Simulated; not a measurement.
# A point defect in K2S: Mn on a K site, part 2 of 4

What does a Mn on a K site cost in K2S, and how do its neighbours move? It is set in a cell of 48 host atoms, in the charges +1, 0, -1.

DFT PBE, scalar-relativistic, plane waves, PAW. The steps go on from the part before.

## (9) The log goes on: Mn on a K site (c), charge +0, atoms relaxed at the host's cell, started again with a moment of 2 muB

Output, continued, cut to the lines that bear on the results:

```text
[...]
--- Relaxed structure (2 steps of the walk, 2 accepted, 0 SCFs on fresh bases) ---
  F+E_penalty+E_count = -66051.70476661 eV   max|allowed force component| = 2.089e-2 eV/Å
  atoms:
    - { symbol: Mn, position: [0.75, 0.0, 0.0] }
    - { symbol: K, position: [0.75, 0.7466603127, 0.24140575999999997] }
    - { symbol: K, position: [-0.008594239999999975, 0.7466603127, 0.0] }
    - { symbol: K, position: [0.75, 0.5, 0.5] }
[...]
    35      S      7.2436    -0.0046
    36      S      7.1535     0.0574
    37      S      7.2436    -0.0046
    38      S      7.2436    -0.0046
    39      S      7.1535     0.0574
    40      S      7.1535     0.0574
    41      S      7.2436    -0.0046
    42      S      7.2436    -0.0046
    43      S      7.2436    -0.0046
    44      S      7.2436    -0.0046
    45      S      7.2436    -0.0046
    46      S      7.2436    -0.0046
    47      S      7.2436    -0.0046
  spilling = 0.006476 (of n_electrons = 390.000000)
```

Run time: 3.7 min. Hardware: 4 threads of Arm Neoverse V1, shared host; peak memory 4.4 GiB.

Relaxation path:

| step | energy from step 1 (eV/cell) | largest force component (eV/Å) |
| --- | --- | --- |
| 1 | 0.0000 | 0.0209 |
| 2 | 0.0000 | 0.0209 |

Step 1 is the start. Step 2 solves the same geometry again.

Total moment 4.50 μB. The largest moments inside atomic spheres (μB): Mn1 (4.27).

For the maps the cell is shifted so that the defect's site lies at its middle.

Density in a lattice plane of the grid's cell (edges 12.92 and 12.92 Å, at 0.492 of the third edge), which holds Mn and K and S.

Ten even steps from '0' (0.00 e/Å³) to '9' (23.64 e/Å³):
```
100000000001100000000000
000000000000000000000000
000000000000000000000000
000000000000000000000000
000000110000000000110000
000001100000000000100000
000000000000000000000000
000000000000000000000000
000000000000000000000000
110000000001930000000001
100000000001200000000001
000000000000000000000000
000000000000000000000000
000000000000000000000000
000000110000000001110000
000000100000000001100000
000000000000000000000000
000000000000000000000000
000000000000000000000000
110000000000110000000000
```
Columns run along the first of these edges and rows up along the second, over one cell in 24 and 20 even steps from the bottom left corner. Atoms in the plane (fractional): Mn at (0.50, 0.49), K at (0.75, 0.24), K at (0.00, 0.99), K at (0.25, 0.73), K at (1.00, 0.49), K at (0.25, 0.24), K at (0.50, 0.98), K at (0.76, 0.74), S at (0.26, 0.99), S at (0.50, 0.69), S at (0.71, 0.49), S at (0.00, 0.24).

ELF in the same plane.

Ten even steps from ' ' (0.01) to '@' (0.88):
```
@@@@..==@@@@**@@%%..++@@@@@@==              ##@@
++..  **%%@@@@##==  ::##**::                ..++
    ..==++::              ..----    ::--..      
          --@@@@**  ..++##%%%%++  **@@@@##      
        ++@@##@@##  **@@@@@@@@==::@@**@@%%      
        ##@@@@@@..--@@@@  **@@::==@@@@@@::      
        ::####..  ##@@@@##@@##    ::::          
..::            ::++##%%##--....::++####**::    
@@@@++            ..::..--==..==@@@@@@@@**    %%
**@@**            ....++@@##..%%##  ##@@++  **@@
@@%%..            ....++##----@@%%%%@@##::  %%@@
..  ::--..        ..........==%%@@@@##::    ::==
##%%%%**..  ....      ..    ::++==    ..      --
@@@@@@**  **@@@@++                **@@@@==  ##@@
  ##@@::--@@**@@##              ##@@**@@==::@@%%
%%@@##  **@@@@@@::              %%@@@@%%  **@@@@
%%**::  ::++--  ..::..          ::**++    **%%@@
  ..      ::++%%%%**::    ..            ..====..
@@@@**  ++@@@@@@@@##  ==@@@@**                ++
**@@**  %%@@  ++@@==..@@##@@%%              ++@@
```
Columns run along the first of these edges and rows up along the second, over one cell in 24 and 20 even steps from the bottom left corner. Atoms in the plane (fractional): Mn at (0.50, 0.49), K at (0.75, 0.24), K at (0.00, 0.99), K at (0.25, 0.73), K at (1.00, 0.49), K at (0.25, 0.24), K at (0.50, 0.98), K at (0.76, 0.74), S at (0.26, 0.99), S at (0.50, 0.69), S at (0.71, 0.49), S at (0.00, 0.24).

Both are smooth fields of the valence electrons: close to the nuclei they are not physical.

Spin density (up less down) in a lattice plane of the grid's cell (edges 12.92 and 12.92 Å, at 0.492 of the third edge), which holds Mn and K and S.

Ten even steps from ' ' (-0.01 e/Å³) to '@' (7.26 e/Å³):
```
                                                
                                                
                                                
                                                
                                                
                                                
                                                
                                                
                                                
                      ..@@--                    
                      ..::                      
                                                
                                                
                                                
                                                
                                                
                                                
                                                
                                                
                                                
```
Columns run along the first of these edges and rows up along the second, over one cell in 24 and 20 even steps from the bottom left corner. Atoms in the plane (fractional): Mn at (0.50, 0.49), K at (0.75, 0.24), K at (0.00, 0.99), K at (0.25, 0.73), K at (1.00, 0.49), K at (0.25, 0.24), K at (0.50, 0.98), K at (0.76, 0.74), S at (0.26, 0.99), S at (0.50, 0.69), S at (0.71, 0.49), S at (0.00, 0.24).

The highest ELF values outside the cores: 0.88 in the shell around S, 0.9 Å from S.

This start ends 4 meV above the first, with 4.50 μB against 5.50; the first stands.

## (10) Relaxing the defect, charge +1


Contents of input.yaml:

```yaml
crystal:
  lattice:
    - [7.4620771295, 7.4620771295, 7.4620771295]
    - [-7.4620771295, 7.4620771295, -7.4620771295]
    - [-7.4620771295, -7.4620771295, 7.4620771295]
  atoms:
    - { symbol: Mn, position: [0.75, 0.0, 0.0], spin: 4.0 }
    - { symbol: K, position: [0.75, 0.7466603127, 0.24140576] }
    - { symbol: K, position: [-0.00859424, 0.7466603127, 0.0] }
    - { symbol: K, position: [0.75, 0.5, 0.5] }
    - { symbol: K, position: [0.0033396873, 0.4947454473, 0.2533396873] }
    - { symbol: K, position: [0.25, 0.5, 0.0] }
    - { symbol: K, position: [0.75, 0.24140576, 0.7466603127] }
    - { symbol: K, position: [0.0033396873, 0.2533396873, 0.4947454473] }
    - { symbol: K, position: [0.2447454473, 0.2533396873, 0.2533396873] }
    - { symbol: K, position: [0.4966603127, 0.24140576, 0.0] }
    - { symbol: K, position: [-0.00859424, 0.0, 0.7466603127] }
    - { symbol: K, position: [0.25, 0.0, 0.5] }
    - { symbol: K, position: [0.4966603127, 0.0, 0.24140576] }
    - { symbol: K, position: [0.2552545527, 0.75859424, 0.75859424] }
    - { symbol: K, position: [0.50859424, 0.75859424, 0.5052545527] }
    - { symbol: K, position: [0.50859424, 0.5052545527, 0.75859424] }
    - { symbol: K, position: [0.2414629468, 0.0, 0.0] }
    - { symbol: K, position: [0.25, 0.75, 0.25] }
    - { symbol: K, position: [0.4987446344, 0.7487446344, 0.0] }
    - { symbol: K, position: [0.2585370532, 0.5085370532, 0.5085370532] }
    - { symbol: K, position: [0.5, 0.5, 0.25] }
    - { symbol: K, position: [0.75, 0.4914629468, 0.0] }
    - { symbol: K, position: [0.25, 0.25, 0.75] }
    - { symbol: K, position: [0.5, 0.25, 0.5] }
    - { symbol: K, position: [0.75, 0.2512553656, 0.2512553656] }
    - { symbol: K, position: [0.0012553656, 0.2512553656, 0.0] }
    - { symbol: K, position: [0.4987446344, 0.0, 0.7487446344] }
    - { symbol: K, position: [0.75, 0.0, 0.4914629468] }
    - { symbol: K, position: [0.0012553656, 0.0, 0.2512553656] }
    - { symbol: K, position: [0.75, 0.7487446344, 0.7487446344] }
    - { symbol: K, position: [0.0, 0.75, 0.5] }
    - { symbol: K, position: [0.0, 0.5, 0.75] }
    - { symbol: S, position: [0.5479894488, 0.7979894488, 0.7979894488] }
    - { symbol: S, position: [0.5025740946, 0.4963867953, 0.0] }
    - { symbol: S, position: [0.75, 0.4963867953, 0.7525740946] }
    - { symbol: S, position: [0.4938127007, 0.2474259054, 0.2474259054] }
    - { symbol: S, position: [0.75, 0.2020105512, 0.0] }
    - { symbol: S, position: [-0.0025740946, 0.2474259054, 0.7438127007] }
    - { symbol: S, position: [0.5025740946, 0.0, 0.4963867953] }
    - { symbol: S, position: [0.75, 0.0, 0.2020105512] }
    - { symbol: S, position: [-0.0479894488, 0.0, 0.0] }
    - { symbol: S, position: [0.2463867953, 0.0, 0.7525740946] }
    - { symbol: S, position: [0.75, 0.7525740946, 0.4963867953] }
    - { symbol: S, position: [-0.0025740946, 0.7438127007, 0.2474259054] }
    - { symbol: S, position: [0.2463867953, 0.7525740946, 0.0] }
    - { symbol: S, position: [0.0061872993, 0.5036132047, 0.5036132047] }
    - { symbol: S, position: [0.2536132047, 0.5036132047, 0.2561872993] }
    - { symbol: S, position: [0.2536132047, 0.2561872993, 0.5036132047] }
  host:
    lattice:
      - [0.0, 3.7310385647, 3.7310385647]
      - [3.7310385647, 0.0, 3.7310385647]
      - [3.7310385647, 3.7310385647, 0.0]
    atoms:
      - { symbol: K, position: [0.75, 0.75, 0.75] }
      - { symbol: K, position: [0.25, 0.25, 0.25] }
      - { symbol: S, position: [0.0, 0.0, 0.0] }
total_charge: 1
basis:
  ecutwfc: 420
  xc_grid: 2
kpoints:
  mp_grid: { grid: [2, 2, 2], shift: [0.5, 0.5, 0.5] }
hamiltonian:
  xc: pbe
scf:
  occupations: { method: gaussian, width: 0.01 }
output:
  forces: true
  stress: false
  eigenvalues: true
  populations: true
  charged_corrections:
    defect_position: [0.75, 0.0, 0.0]
    epsilon: [[6.3831, 0.0, 0.0], [0.0, 6.3831, 0.0], [0.0, 0.0, 6.3831]]
  write_density: true
  write_potential: true
  elf: true
  volumetric_format: npy
magnetization:
  spin_polarized: true
relax:
  adjacent_minimum: "off"
  f_tol: 0.025
  max_steps: 45
```

On the command line:

```sh
$ dft run input.yaml --threads 4 --pin off --max-ram 6144MiB --backend cpu --events-out ev --progress --plain --runs-dir out
```

The log of the run, cut to the lines that bear on the results:

```text
Warning: RAYON_NUM_THREADS=4 ignored (pool sized by the plan → 4); use --threads N
[...]
Pseudopotentials: kind: paw
Pseudopotential: Mn, paw, valence charge 15, recommended cutoff 420 eV (normal), Mn.paw
Pseudopotential: K, paw, valence charge 9, recommended cutoff 420 eV (normal), K.paw
Pseudopotential: S, paw, valence charge 6, recommended cutoff 420 eV (normal), S.paw
Functional definition: PBE
[...]
Crystal: 48 atoms, lattice volume = 1662.031 Å³
[...]
relax step   2: F+E_penalty+E_count = -66056.76445205 eV  Δ(F+E_penalty+E_count) = -1.006e-6 eV  max|allowed force component| = 1.968e-2 eV/Å  Δτ_max = 0.0000 Å  (3 SCF iters, accepted)
SCF converged after 3 iterations
Magnetization: 5.0000 μB (197.0000 up, 192.0000 down)
Absolute magnetization: 5.0953 μB (∫|ρ↑−ρ↓|, with the PAW one-centre terms)
Spin contamination: 0.0169 ħ² per cell (⟨S²⟩ above its minimum at these occupations)
```

## (11) The output, continued: Mn on a K site (c), charge +1, atoms relaxed at the host's cell

The log, continued, cut to the lines that bear on the results:

```text
[...]
Free energy (F): -66056.764452 eV
[...]
E sigma→0 (E₀):  -66056.764452 eV
Fermi energy:    4.024642 eV
[...]
--- Forces (eV/Å), atoms counted from 1 ---
  atom   1  Mn    -0.00000000    -0.00000000    -0.00000000
  atom   2  K      0.00568973     0.00616774    -0.00616774
  atom   3  K     -0.00616774    -0.00568973    -0.00616774
  atom   4  K      0.00000000    -0.00000000     0.00000000
[...]
  F (periodic)     = -66056.764452  (uncorrected; the corrections below are reported, never added to it)
[...]
  F Makov-Payne    = -66056.489403  (F + E_corr1; no measured alignment; for a localised charge, not one spread in a band: unchecked)
  no potential alignment in this run, which stands beside a crystal: run the host's input off dft write-host-input, and read the two finished runs by dft place-levels (neither reads a slab, a wire or a sheet, whose cell leaves a vacuum)
--- Band table (eV) ---
[...]
```

## (12) The log goes on: Mn on a K site (c), charge +1, atoms relaxed at the host's cell

Output, continued, cut to the lines that bear on the results:

```text
[...]
--- Relaxed structure (2 steps of the walk, 2 accepted, 0 SCFs on fresh bases) ---
  F+E_penalty+E_count = -66056.76445205 eV   max|allowed force component| = 1.968e-2 eV/Å
  atoms:
    - { symbol: Mn, position: [0.75, 0.0, 0.0] }
    - { symbol: K, position: [0.75, 0.7466603127, 0.24140575999999997] }
    - { symbol: K, position: [-0.008594239999999975, 0.7466603127, 0.0] }
    - { symbol: K, position: [0.75, 0.5, 0.5] }
[...]
    - { symbol: K, position: [0.4987446344, 0.7487446344000002, 0.0] }
    - { symbol: K, position: [0.2585370532, 0.5085370532, 0.5085370532] }
    - { symbol: K, position: [0.5, 0.5, 0.25] }
    - { symbol: K, position: [0.7500000000000001, 0.49146294680000013, 0.0] }
    - { symbol: K, position: [0.24999999999999997, 0.24999999999999997, 0.75] }
    - { symbol: K, position: [0.5, 0.25, 0.5] }
    - { symbol: K, position: [0.75, 0.2512553656, 0.2512553656] }
    - { symbol: K, position: [0.0012553656000000024, 0.2512553656, 0.0] }
```

## (13) The output, continued: Mn on a K site (c), charge +1, atoms relaxed at the host's cell

The log, continued, cut to the lines that bear on the results:

```text
    - { symbol: K, position: [0.4987446344, 0.0, 0.7487446344000002] }
    - { symbol: K, position: [0.7500000000000001, 0.0, 0.49146294680000013] }
    - { symbol: K, position: [0.0012553656000000024, 0.0, 0.2512553656] }
    - { symbol: K, position: [0.75, 0.7487446344, 0.7487446344000002] }
    - { symbol: K, position: [0.0, 0.75, 0.5] }
    - { symbol: K, position: [0.0, 0.5, 0.75] }
[...]
    35      S      7.2354     0.0010
    36      S      7.1464     0.0621
    37      S      7.2354     0.0010
    38      S      7.2354     0.0010
    39      S      7.1464     0.0621
    40      S      7.1464     0.0621
    41      S      7.2354     0.0010
    42      S      7.2354     0.0010
    43      S      7.2354     0.0010
    44      S      7.2354     0.0010
    45      S      7.2354     0.0010
    46      S      7.2354     0.0010
    47      S      7.2354     0.0010
  spilling = 0.006367 (of n_electrons = 389.000000)
```

It took 3.8 min on 4 threads of Arm Neoverse V1, shared host; peak memory 4.4 GiB.

The steps of the relaxation:

| step | energy from step 1 (eV/cell) | largest force component (eV/Å) |
| --- | --- | --- |
| 1 | 0.0000 | 0.0197 |
| 2 | 0.0000 | 0.0197 |

Step 1 is the start. Step 2 solves the same geometry again.

The cell's moment is 5.00 μB; within the atoms' spheres the largest parts sit on Mn1 (4.29).

The maps below use the cell's axes, with the origin moved to put the defect at the centre.

Density in a lattice plane of the grid's cell (edges 12.92 and 12.92 Å, at 0.492 of the third edge), which holds Mn and K and S.

Ten even steps from '0' (0.00 e/Å³) to '9' (23.64 e/Å³):
```
100000000001100000000000
000000000000000000000000
000000000000000000000000
000000000000000000000000
000000110000000000110000
000001100000000000100000
000000000000000000000000
000000000000000000000000
000000000000000000000000
110000000001930000000001
100000000001200000000001
000000000000000000000000
000000000000000000000000
000000000000000000000000
000000110000000001110000
000000100000000001100000
000000000000000000000000
000000000000000000000000
000000000000000000000000
110000000000110000000000
```
Columns run along the first of these edges and rows up along the second, over one cell in 24 and 20 even steps from the bottom left corner. Atoms in the plane (fractional): Mn at (0.50, 0.49), K at (0.75, 0.24), K at (0.00, 0.99), K at (0.25, 0.73), K at (1.00, 0.49), K at (0.25, 0.24), K at (0.50, 0.98), K at (0.76, 0.74), S at (0.26, 0.99), S at (0.50, 0.69), S at (0.71, 0.49), S at (0.00, 0.24).

ELF in the same plane.

Ten even steps from ' ' (0.00) to '@' (0.88):
```
@@@@..==@@@@**@@%%..++@@@@@@==              ##@@
++..  **%%@@@@##==  --##**::                ..++
    ..==++::              ..==--    ::--..      
          --@@@@**  ..++##%%%%++  **@@@@##      
        ++@@##@@##  ##@@@@@@@@==::@@**@@%%      
        ##@@@@@@..--@@@@  **@@::==@@@@@@::      
        ::####..  ##@@@@##@@##..  ::::          
::::            ::++##%%##--....::++####**::    
@@@@++            ..::..--==..==@@@@@@@@##  ..%%
**@@**            ....++@@##..%%##  ##@@++  **@@
@@%%..            ....++##----@@%%%%@@##::  %%@@
..  ::--..        ..........==%%@@@@##::    ::==
##%%%%**..  ....      ..    ::++==..  ..    ..--
@@@@@@**  **@@@@++                **@@@@==  ##@@
  ##@@::--@@**@@%%              ##@@**@@==::@@%%
%%@@##  **@@@@@@::              %%@@@@%%  **@@@@
%%**::  ::++--  ..::..          ::**++    ##%%@@
  ..      ::++%%%%**::    ..            ..====..
@@@@**  ++@@@@@@@@##  ==@@@@**                ++
**@@**  %%@@  ++@@==..@@##@@%%              **@@
```
Columns run along the first of these edges and rows up along the second, over one cell in 24 and 20 even steps from the bottom left corner. Atoms in the plane (fractional): Mn at (0.50, 0.49), K at (0.75, 0.24), K at (0.00, 0.99), K at (0.25, 0.73), K at (1.00, 0.49), K at (0.25, 0.24), K at (0.50, 0.98), K at (0.76, 0.74), S at (0.26, 0.99), S at (0.50, 0.69), S at (0.71, 0.49), S at (0.00, 0.24).

Both are smooth fields of the valence electrons: close to the nuclei they are not physical.

Spin density (up less down) in a lattice plane of the grid's cell (edges 12.92 and 12.92 Å, at 0.492 of the third edge), which holds Mn and K and S.

Ten even steps from ' ' (-0.01 e/Å³) to '@' (7.30 e/Å³):
```
                                                
                                                
                                                
                                                
                                                
                                                
                                                
                                                
                                                
                      ..@@--                    
                      ..::                      
                                                
                                                
                                                
                                                
                                                
                                                
                                                
                                                
                                                
```
Columns run along the first of these edges and rows up along the second, over one cell in 24 and 20 even steps from the bottom left corner. Atoms in the plane (fractional): Mn at (0.50, 0.49), K at (0.75, 0.24), K at (0.00, 0.99), K at (0.25, 0.73), K at (1.00, 0.49), K at (0.25, 0.24), K at (0.50, 0.98), K at (0.76, 0.74), S at (0.26, 0.99), S at (0.50, 0.69), S at (0.71, 0.49), S at (0.00, 0.24).

Maxima of ELF outside the ion cores: 0.88 in the shell around S, 0.9 Å from S.

(Part 2 of 4 ends here.)
